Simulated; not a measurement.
LiMnAs:

```
As Mn Li
1.0
     4.26300    0.00000    0.00000
     0.00000    4.26300    0.00000
     0.00000    0.00000    6.17900
As Mn Li
2 2 2
Cartesian
  2.1315 0.0000 1.4953
  0.0000 2.1315 4.6837
  2.1315 2.1315 0.0000
  0.0000 0.0000 0.0000
  2.1315 2.1315 3.0895
  0.0000 0.0000 3.0895
```

Program: an electronic-structure code. Alike in all runs: task band structure; potentials or basis built-in PAW; spin non-collinear, ferromagnetic start, SOC; cell as given; k mesh 5 × 5 × 4; cutoff (eV) 420; smearing fermi-dirac 0.05 eV.

Task: Order these runs on this cell by their pressure, lowest first.
A. level LDA
B. level PBE
C. level PBEsol

Result: A (-7.7 GPa), C (-4.4 GPa), B (-1.9 GPa).

Caveats: only a ferromagnetic start was run, and an antiferromagnetic order may lie lower in energy; the thresholds are loose for stress; the PAW data sets come from PBE, with cores solved anew for the run's functional, which leaves a small shift of forces and pressure (some runs).

Timing: 3 timed runs behind this (inputs of 6 atoms) took 76 s to 2.4 min of wall time each, on 2 threads of AMD EPYC 9R45 (Zen 5) or Intel Xeon Platinum 8175M (Skylake/Cascade Lake). The hosts were shared, so the times are rough. The program was a development build.
